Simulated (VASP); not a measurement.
# AlPt3 (Pm-3m) in VASP: settings compared

One crystal, AlPt3, is run at these levels: r2SCAN, r2SCAN+U; tasks: density of states.

Program: VASP 6.6.1. These are calculated values, not measurements. Logs are shortened: lines on timing, memory, paths and dates and some standing lists are left out, and cuts for length are marked.

## (1) Starting point

Symmetry: Pm-3m, No. 221, cubic system. The conventional cell has a = 3.890 Å, b = 3.890 Å, c = 3.890 Å, α = 90.00°, β = 90.00°, γ = 90.00°. Pt (site symmetry 4/mmm) has 8 Pt at 2.75 Å and 4 Al at 2.75 Å as nearest neighbours. Al (site symmetry m-3m) is surrounded by 12 Pt at 2.75 Å.

The cell comes from a database or a generator and needn't be the stable form of this composition.

## (2) Density of states, r2SCAN

File INCAR:

```
PREC = Accurate
ENCUT = 520
EDIFF = 1E-7
ISMEAR = -5
SIGMA = 0.05
LREAL = F
LASPH = T
NELM = 80
ALGO = Normal
ISIF = 2
LWAVE = F
LCHARG = F
LMAXMIX = 4
METAGGA = R2SCAN
LMIXTAU = T
LORBIT = 11
NEDOS = 2001
```

File KPOINTS:

```
Automatic mesh
0
Gamma
  5 5 5
```

File POSCAR:

```
AlPt3
1.0
    3.8899317400      0.0000000000      0.0000000000
    0.0000000000      3.8899317400      0.0000000000
    0.0000000000      0.0000000000      3.8899317400
Pt Al
3 1
Direct
    0.5000000000      0.0000000000      0.5000000000
    0.5000000000      0.5000000000      0.0000000000
    0.0000000000      0.5000000000      0.5000000000
    0.0000000000      0.0000000000      0.0000000000
```

Potentials or basis: VASP PAW PBE potentials, release 64 (Pt, Al).

Launch:

```bash
$ cat potpaw_PBE.64/Pt/POTCAR potpaw_PBE.64/Al/POTCAR > POTCAR
$ mpirun -np 1 vasp_std > vasp.out
```

OUTCAR:

```text
PREC = Accurate
   ENCUT = 520
   EDIFF = 1E-7
   ISMEAR = -5
   LREAL = F
   LASPH = T
   NELM = 80
   ISIF = 2
   METAGGA = R2SCAN
   LORBIT = 11

 ion  position               nearest neighbor table
   1  0.500  0.000  0.500-   2 2.75   3 2.75   4 2.75   2 2.75   4 2.75   2 2.75   3 2.75   2 2.75
                             3 2.75   4 2.75   4 2.75   3 2.75
   2  0.500  0.500  0.000-   1 2.75   3 2.75   4 2.75   1 2.75   3 2.75   1 2.75   4 2.75   1 2.75
                             3 2.75   4 2.75   3 2.75   4 2.75
   3  0.000  0.500  0.500-   1 2.75   2 2.75   4 2.75   2 2.75   4 2.75   1 2.75   4 2.75   4 2.75
                             1 2.75   2 2.75   2 2.75   1 2.75
   4  0.000  0.000  0.000-   1 2.75   2 2.75   3 2.75   1 2.75   3 2.75   2 2.75   3 2.75   3 2.75
                             1 2.75   2 2.75   1 2.75   2 2.75

  LATTYP: Found a simple cubic cell.
 ALAT       =     3.8899317400

  Lattice vectors:

 A1 = (   3.8899317400,   0.0000000000,   0.0000000000)
 A2 = (   0.0000000000,   3.8899317400,   0.0000000000)
 A3 = (   0.0000000000,   0.0000000000,   3.8899317400)

Analysis of symmetry for initial positions (statically):
=====================================================================
 Subroutine PRICEL returns:
 Original cell was already a primitive cell.

 Routine SETGRP: Setting up the symmetry group for a
 simple cubic supercell.

 Subroutine GETGRP returns: Found 48 space group operations
 (whereof 48 operations were pure point group operations)
 out of a pool of 48 trial point group operations.

The static configuration has the point symmetry O_h .

Analysis of symmetry for dynamics (positions and initial velocities):
=====================================================================
 Subroutine PRICEL returns:
 Original cell was already a primitive cell.

 Routine SETGRP: Setting up the symmetry group for a
 simple cubic supercell.

 Subroutine GETGRP returns: Found 48 space group operations
 (whereof 48 operations were pure point group operations)
 out of a pool of 48 trial point group operations.

The dynamic configuration has the point symmetry O_h .

 Subroutine INISYM returns: Found 48 space group operations
 (whereof 48 operations are pure point group operations),
 and found     1 'primitive' translations

----------------------------------------------------------------------------------------

                                     Primitive cell

  volume of cell :      58.8608

  direct lattice vectors                    reciprocal lattice vectors
     3.889931740  0.000000000  0.000000000     0.257073920  0.000000000  0.000000000
     0.000000000  3.889931740  0.000000000     0.000000000  0.257073920  0.000000000
     0.000000000  0.000000000  3.889931740     0.000000000  0.000000000  0.257073920

  length of vectors
     3.889931740  3.889931740  3.889931740     0.257073920  0.257073920  0.257073920

  position of ions in fractional coordinates (direct lattice)
     0.500000000  0.000000000  0.500000000
     0.500000000  0.500000000  0.000000000
     0.000000000  0.500000000  0.500000000
     0.000000000  0.000000000  0.000000000

  ion indices of the primitive-cell ions
   primitive index   ion index
                 1           1
                 2           2
                 3           3
                 4           4

----------------------------------------------------------------------------------------

 KPOINTS: Automatic mesh

Automatic generation of k-mesh.
 Grid dimensions read from file:
 generate k-points for:    5    5    5

 Generating k-lattice:

  Cartesian coordinates                     Fractional coordinates (reciprocal lattice)
     0.051414784  0.000000000  0.000000000     0.200000000  0.000000000  0.000000000
     0.000000000  0.051414784  0.000000000     0.000000000  0.200000000  0.000000000
     0.000000000  0.000000000  0.051414784     0.000000000  0.000000000  0.200000000

  Length of vectors
     0.051414784  0.051414784  0.051414784

  Shift w.r.t. Gamma in fractional coordinates (k-lattice)
     0.000000000  0.000000000  0.000000000

 TETIRR: Found     57 inequivalent tetrahedra from      750

 Subroutine IBZKPT returns following result:
 ===========================================

 Found     10 irreducible k-points:

 Following reciprocal coordinates:
            Coordinates               Weight
  0.000000  0.000000  0.000000      1.000000
  0.200000  0.000000  0.000000      6.000000
  0.400000  0.000000  0.000000      6.000000
  0.200000  0.200000  0.000000     12.000000
  0.400000  0.200000  0.000000     24.000000
  0.400000  0.400000  0.000000     12.000000
  0.200000  0.200000  0.200000      8.000000
  0.400000  0.200000  0.200000     24.000000
  0.400000  0.400000  0.200000     24.000000
  0.400000  0.400000  0.400000      8.000000
   k-points           NKPTS =     10   k-points in BZ     NKDIM =     10   number of bands    NBANDS=     20
[... 84 lines left out ...]
     20      17.5601      0.00000

 k-point     2 :       0.2000    0.0000    0.0000
  band No.  band energies     occupation
      1       0.0903      2.00000
      2       3.4162      2.00000
      3       4.3742      2.00000
      4       4.6463      2.00000
      5       4.7384      2.00000
      6       4.7384      2.00000
[... 12 lines left out ...]
     19      12.9727      0.00000
     20      16.5937      0.00000

 k-point     3 :       0.4000    0.0000    0.0000
  band No.  band energies     occupation
      1       1.5155      2.00000
      2       3.2545      2.00000
      3       4.3549      2.00000
      4       4.9529      2.00000
      5       5.3009      2.00000
      6       5.3009      2.00000
[... 12 lines left out ...]
     19      15.3715      0.00000
     20      15.3719      0.00000

 k-point     4 :       0.2000    0.2000    0.0000
  band No.  band energies     occupation
      1       0.5826      2.00000
      2       3.7288      2.00000
      3       4.5783      2.00000
      4       4.6840      2.00000
      5       4.8741      2.00000
      6       5.0597      2.00000
[... 12 lines left out ...]
     19      14.0717      0.00000
     20      16.4995      0.00000

 k-point     5 :       0.4000    0.2000    0.0000
  band No.  band energies     occupation
      1       1.9335      2.00000
      2       3.5976      2.00000
      3       4.6239      2.00000
      4       5.0312      2.00000
      5       5.1599      2.00000
      6       5.5009      2.00000
[... 12 lines left out ...]
     19      14.7854      0.00000
     20      16.1710      0.00000

 k-point     6 :       0.4000    0.4000    0.0000
  band No.  band energies     occupation
      1       2.9929      2.00000
      2       4.2375      2.00000
      3       4.2510      2.00000
      4       5.1306      2.00000
      5       5.5765      2.00000
      6       5.7424      2.00000
[... 12 lines left out ...]
     19      12.9799      0.00000
     20      17.6708      0.00000

 k-point     7 :       0.2000    0.2000    0.2000
  band No.  band energies     occupation
      1       1.0316      2.00000
      2       3.8542      2.00000
      3       4.7229      2.00000
      4       4.8673      2.00000
      5       4.8673      2.00000
      6       5.3992      2.00000
[... 12 lines left out ...]
     19      12.8754      0.00000
     20      17.7375      0.00000

 k-point     8 :       0.4000    0.2000    0.2000
  band No.  band energies     occupation
      1       2.2473      2.00000
      2       3.6433      2.00000
      3       4.4449      2.00000
      4       5.1032      2.00000
      5       5.5142      2.00000
      6       5.6595      2.00000
[... 12 lines left out ...]
     19      13.8330      0.00000
     20      15.3823      0.00000

 k-point     9 :       0.4000    0.4000    0.2000
  band No.  band energies     occupation
      1       2.9235      2.00000
      2       3.6228      2.00000
      3       4.2239      2.00000
      4       4.9154      2.00000
      5       5.7944      2.00000
      6       6.1244      2.00000
[... 12 lines left out ...]
     19      12.7662      0.00000
     20      15.2802      0.00000

 k-point    10 :       0.4000    0.4000    0.4000
  band No.  band energies     occupation
      1       2.5957      2.00000
      2       3.5804      2.00000
      3       4.1057      2.00000
      4       4.1057      2.00000
      5       6.5119      2.00000
      6       6.5119      2.00000
[... 12 lines left out ...]
     19      11.3571      0.00000
     20      15.2246      0.00000

------------------------ aborting loop because EDIFF is reached ----------------------------------------

  FORCE on cell =-STRESS in cart. coord.  units (eV):
  Direction    XX          YY          ZZ          XY          YZ          ZX
  --------------------------------------------------------------------------------------
  -------------------------------------------------------------------------------------
  Total       -0.0929021     -0.0929021     -0.0929021     -0.0000000     -0.0000000      0.0000000
  in kB       -2.5287748     -2.5287748     -2.5287748     -0.0000000     -0.0000000      0.0000000
  external PRESSURE =      -2.5287748 kB  Pullay stress =       0.0000000 kB

 VOLUME and BASIS-vectors are now :
 -----------------------------------------------------------------------------
  energy-cutoff  :      520.00
  volume of cell :       58.86
      direct lattice vectors                 reciprocal lattice vectors
     3.889931740  0.000000000  0.000000000     0.257073920  0.000000000  0.000000000
     0.000000000  3.889931740  0.000000000     0.000000000  0.257073920  0.000000000
     0.000000000  0.000000000  3.889931740     0.000000000  0.000000000  0.257073920

 POSITION                                       TOTAL-FORCE (eV/Angst)
 -----------------------------------------------------------------------------------
      1.94497      0.00000      1.94497         0.000000      0.000000      0.000000
      1.94497      1.94497      0.00000         0.000000      0.000000      0.000000
      0.00000      1.94497      1.94497         0.000000      0.000000      0.000000
      0.00000      0.00000      0.00000         0.000000      0.000000      0.000000
 -----------------------------------------------------------------------------------
    total drift:                                0.000000      0.000000     -0.000000

  FREE ENERGIE OF THE ION-ELECTRON SYSTEM (eV)
  ---------------------------------------------------
  free  energy   TOTEN  =      -164.1416737351 eV

  energy  without entropy=     -164.1416737351  energy(sigma->0) =     -164.14167374

 total charge

# of ion       s       p       d       tot
------------------------------------------
    1        0.667   0.673   8.073   9.413
    2        0.667   0.673   8.073   9.413
    3        0.667   0.673   8.073   9.413
    4        0.367   0.328   0.000   0.695
--------------------------------------------------
tot          2.367   2.347  24.220  28.934
```

Run time: 91 s. Hardware: 1 thread of AMD EPYC 7R13 (Zen 3), shared host; peak memory 0.14 GiB.

What came out:

| Item | Value |
| --- | --- |
| Free energy | -164.1417 eV |
| Pressure | -0.3 GPa |
| Band gap on the k mesh | none (metal or under the smearing width) |
| Valence electrons inside the program's atomic spheres | Pt 9.41; Al 0.69 |

States per cell in windows of 0.5 eV (zero at the Fermi level; states under -8 eV left out):
```
from (eV)  total  Pt1_d  Pt3_d  Pt2_d  Pt1_p  Pt2_p  Pt3_p
     -8.0   0.56   0.05   0.05   0.05   0.01   0.01   0.01
     -7.5   0.34   0.05   0.05   0.05   0.01   0.01   0.01
     -7.0   1.57   0.24   0.24   0.24   0.03   0.03   0.03
     -6.5   2.00   0.41   0.41   0.41   0.03   0.03   0.03
     -6.0   2.61   0.69   0.69   0.69   0.03   0.03   0.03
     -5.5   2.17   0.56   0.56   0.56   0.04   0.04   0.04
     -5.0   2.42   0.61   0.61   0.61   0.05   0.05   0.05
     -4.5   1.85   0.48   0.48   0.48   0.04   0.04   0.04
     -4.0   3.00   0.80   0.80   0.80   0.08   0.08   0.08
     -3.5   1.48   0.38   0.38   0.38   0.04   0.04   0.04
     -3.0   2.12   0.61   0.61   0.61   0.03   0.03   0.03
     -2.5   2.77   0.80   0.80   0.80   0.03   0.03   0.03
     -2.0   3.11   0.90   0.90   0.90   0.04   0.04   0.04
     -1.5   1.89   0.54   0.54   0.54   0.04   0.04   0.04
     -1.0   1.63   0.38   0.38   0.38   0.07   0.07   0.07
     -0.5   1.52   0.39   0.39   0.39   0.05   0.05   0.05
      0.0   0.92   0.28   0.28   0.28   0.01   0.01   0.01
      0.5   0.19   0.06   0.06   0.06   0.00   0.00   0.00
      1.0   0.20   0.04   0.04   0.04   0.01   0.01   0.01
      1.5   0.53   0.11   0.11   0.11   0.02   0.02   0.02
      2.0   0.98   0.18   0.18   0.18   0.05   0.05   0.05
      2.5   1.06   0.16   0.16   0.16   0.06   0.06   0.06
      3.0   0.55   0.07   0.07   0.07   0.03   0.03   0.03
      3.5   0.39   0.05   0.05   0.05   0.02   0.02   0.02
      4.0   0.19   0.02   0.02   0.02   0.01   0.01   0.01
      4.5   0.59   0.06   0.06   0.06   0.02   0.02   0.02
      5.0   0.53   0.04   0.04   0.04   0.03   0.03   0.03
      5.5   0.49   0.03   0.03   0.03   0.03   0.03   0.03
      6.0   0.27   0.02   0.02   0.02   0.02   0.02   0.02
      6.5   0.11   0.01   0.01   0.01   0.01   0.01   0.01
      7.0   0.00   0.00   0.00   0.00   0.00   0.00   0.00
      7.5   0.00   0.00   0.00   0.00   0.00   0.00   0.00
```

Caveat: the PAW data sets were made with another functional, which shifts forces and pressure a little; tetrahedron occupations give inexact forces and stress in metals.

## (3) Density of states, r2SCAN+U

Changes to INCAR since step 2:

```diff
@@ -13,2 +13,8 @@
 LMAXMIX = 4
+LDAU = T
+LDAUTYPE = 2
+LDAUL = 2 -1
+LDAUU = 2 0
+LDAUJ = 0 0
+LDAUPRINT = 1
 METAGGA = R2SCAN
```

KPOINTS is that of step 2.

POSCAR is that of step 2.

Potentials or basis: VASP PAW PBE potentials, release 64 (Pt, Al).

Launch:

```bash
$ cat potpaw_PBE.64/Pt/POTCAR potpaw_PBE.64/Al/POTCAR > POTCAR
$ mpirun -np 1 vasp_std > vasp.out
```

Run time: 1.7 min. Hardware: 1 thread of AMD EPYC 7R13 (Zen 3), shared host; peak memory 0.15 GiB.

It converged, with:

* Free energy: -159.8336 eV
* Pressure: -4.0 GPa
* Band gap on the k mesh: none (metal or under the smearing width)
* Valence electrons inside the program's atomic spheres: Pt 9.52; Al 0.68

Levels at points of the mesh, in eV from the Fermi level:
| k point | band 13 | band 14 | band 15 | band 16 | band 17 | band 18 | band 19 | band 20 |
| --- | --- | --- | --- | --- | --- | --- | --- | --- |
| (0.00, 0.00, 0.00) | 0.01 | 0.60 | 0.60 | 0.60 | 0.75 | 0.75 | 0.75 | 7.02 |

States per cell in windows of 0.5 eV (zero at the Fermi level; states under -8 eV left out):
| from (eV) | total | Pt1_d | Pt3_d | Pt2_d | Pt1_p | Pt2_p | Pt3_p |
| --- | --- | --- | --- | --- | --- | --- | --- |
| -8.0 | 0.66 | 0.07 | 0.07 | 0.07 | 0.02 | 0.02 | 0.02 |
| -7.5 | 0.36 | 0.07 | 0.07 | 0.07 | 0.01 | 0.01 | 0.01 |
| -7.0 | 2.22 | 0.38 | 0.38 | 0.38 | 0.03 | 0.03 | 0.03 |
| -6.5 | 2.34 | 0.48 | 0.48 | 0.48 | 0.04 | 0.04 | 0.04 |
| -6.0 | 2.88 | 0.79 | 0.79 | 0.79 | 0.03 | 0.03 | 0.03 |
| -5.5 | 2.19 | 0.59 | 0.59 | 0.59 | 0.03 | 0.03 | 0.03 |
| -5.0 | 2.31 | 0.60 | 0.60 | 0.60 | 0.05 | 0.05 | 0.05 |
| -4.5 | 1.99 | 0.53 | 0.53 | 0.53 | 0.04 | 0.04 | 0.04 |
| -4.0 | 2.68 | 0.72 | 0.72 | 0.72 | 0.06 | 0.06 | 0.06 |
| -3.5 | 1.81 | 0.48 | 0.48 | 0.48 | 0.04 | 0.04 | 0.04 |
| -3.0 | 2.89 | 0.84 | 0.84 | 0.84 | 0.04 | 0.04 | 0.04 |
| -2.5 | 3.06 | 0.87 | 0.87 | 0.87 | 0.04 | 0.04 | 0.04 |
| -2.0 | 3.19 | 0.92 | 0.92 | 0.92 | 0.05 | 0.05 | 0.05 |
| -1.5 | 1.03 | 0.29 | 0.29 | 0.29 | 0.02 | 0.02 | 0.02 |
| -1.0 | 1.48 | 0.34 | 0.34 | 0.34 | 0.07 | 0.07 | 0.07 |
| -0.5 | 1.60 | 0.41 | 0.41 | 0.41 | 0.05 | 0.05 | 0.05 |
| 0.0 | 0.79 | 0.22 | 0.22 | 0.22 | 0.02 | 0.02 | 0.02 |
| 0.5 | 0.35 | 0.09 | 0.09 | 0.09 | 0.01 | 0.01 | 0.01 |
| 1.0 | 0.20 | 0.04 | 0.04 | 0.04 | 0.01 | 0.01 | 0.01 |
| 1.5 | 0.48 | 0.10 | 0.10 | 0.10 | 0.02 | 0.02 | 0.02 |
| 2.0 | 0.89 | 0.15 | 0.15 | 0.15 | 0.04 | 0.04 | 0.04 |
| 2.5 | 0.99 | 0.15 | 0.15 | 0.15 | 0.05 | 0.05 | 0.05 |
| 3.0 | 0.59 | 0.08 | 0.08 | 0.08 | 0.04 | 0.04 | 0.04 |
| 3.5 | 0.43 | 0.05 | 0.05 | 0.05 | 0.03 | 0.03 | 0.03 |
| 4.0 | 0.26 | 0.03 | 0.03 | 0.03 | 0.02 | 0.02 | 0.02 |
| 4.5 | 0.47 | 0.05 | 0.05 | 0.05 | 0.02 | 0.02 | 0.02 |
| 5.0 | 0.46 | 0.03 | 0.03 | 0.03 | 0.03 | 0.03 | 0.03 |
| 5.5 | 0.51 | 0.03 | 0.03 | 0.03 | 0.03 | 0.03 | 0.03 |
| 6.0 | 0.39 | 0.02 | 0.02 | 0.02 | 0.02 | 0.02 | 0.02 |
| 6.5 | 0.18 | 0.01 | 0.01 | 0.01 | 0.01 | 0.01 | 0.01 |
| 7.0 | 0.03 | 0.00 | 0.00 | 0.00 | 0.00 | 0.00 | 0.00 |
| 7.5 | 0.00 | 0.00 | 0.00 | 0.00 | 0.00 | 0.00 | 0.00 |

Eigenvalues of the final occupation matrices:
```tsv
site	spin	trace	eigenvalues
site 1 d	1	4.15	0.77 0.77 0.84 0.87 0.90
site 1 d	2	4.15	0.77 0.77 0.84 0.87 0.90
site 2 d	1	4.15	0.77 0.77 0.84 0.87 0.90
site 2 d	2	4.15	0.77 0.77 0.84 0.87 0.90
site 3 d	1	4.15	0.77 0.77 0.84 0.87 0.90
site 3 d	2	4.15	0.77 0.77 0.84 0.87 0.90
```

Caveat: the PAW data sets were made with another functional, which shifts forces and pressure a little; U without spin polarisation on a metal has little footing; the U is typed as a test and isn't derived for this compound; tetrahedron occupations give inexact forces and stress in metals. Spin-orbit coupling is left out, which matters for the levels of Pt.

## (4) The reference run

An earlier run on the cell as given: functional PBE; potentials or basis VASP PAW PBE potentials, release 64 (Pt, Al); cutoff 520 eV; k mesh 7 × 7 × 7; occupations fermi-dirac, width 0.05 eV; no spin polarisation.

- Pressure: 5.0 GPa
- Band gap on the k mesh: none (metal or under the smearing width)

## (5) Summary

| task | level | U | k mesh | smearing | gap on the mesh (eV) | pressure (GPa) |
| --- | --- | --- | --- | --- | --- | --- |
| density of states | r2SCAN | - | 5 × 5 × 5 | tetrahedron | none | -0.3 |
| density of states | r2SCAN+U | Pt d U = 2 eV | 5 × 5 × 5 | tetrahedron | none | -4.0 |
| single point | PBE | - | 7 × 7 × 7 | fermi-dirac 0.05 eV | none | 5.0 |

Alike in all rows: potentials or basis VASP PAW PBE potentials, release 64 (Pt, Al); no spin polarisation; cell as given; cutoff (eV) 520.

Every run on the cell as given and a fine mesh finds a metal. The pressure there spans -4.0 GPa (r2SCAN+U) to 5.0 GPa (PBE); a positive pressure means that this level wants a larger cell, a negative one a smaller.

Caveats: the PAW data sets were made with another functional, which shifts forces and pressure a little (some runs); tetrahedron occupations give inexact forces and stress in metals (some runs); U without spin polarisation on a metal has little footing (some runs); the U is typed as a test and isn't derived for this compound (some runs).

Total energies depend on the potentials used, so only differences within one code and one set of settings carry meaning.
